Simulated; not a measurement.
## Vibrational response of GaNi

Computed with DFT PBE, scalar-relativistic, plane waves, PAW. Plane waves to 420 eV; Γ-centred k mesh 20×20×20; Fermi-Dirac smearing of 0.15 eV. No spin polarisation. Phonons by linear response, acoustic sum rule imposed.

Equilibrium structure at this level:
```
CELL_PARAMETERS angstrom
2.91990 0.00000 0.00000
0.00000 2.91990 0.00000
0.00000 0.00000 2.91990
ATOMIC_POSITIONS crystal
Ga 0.00000 0.00000 0.00000
Ni 0.50000 0.50000 0.50000
```

It was relaxed at this level from a cell as deposited in COD. In a metal, frequencies depend on the k mesh and the smearing, soft modes most.

Optical modes at Γ:
| frequency (THz) | degeneracy |
| --- | --- |
| 5.89 | 3 |

All 3 optical modes at Γ are real: no displacement of atoms at fixed cell lowers the energy to second order. Strains and modes at other wave vectors aren't tested by this run.

Run time: the PBE phonon run behind this took 46 s of wall time on one thread of Intel Xeon 6975P-C (Granite Rapids), with a peak memory of 1.4 GiB. The host was shared with other jobs. The program was a development build.
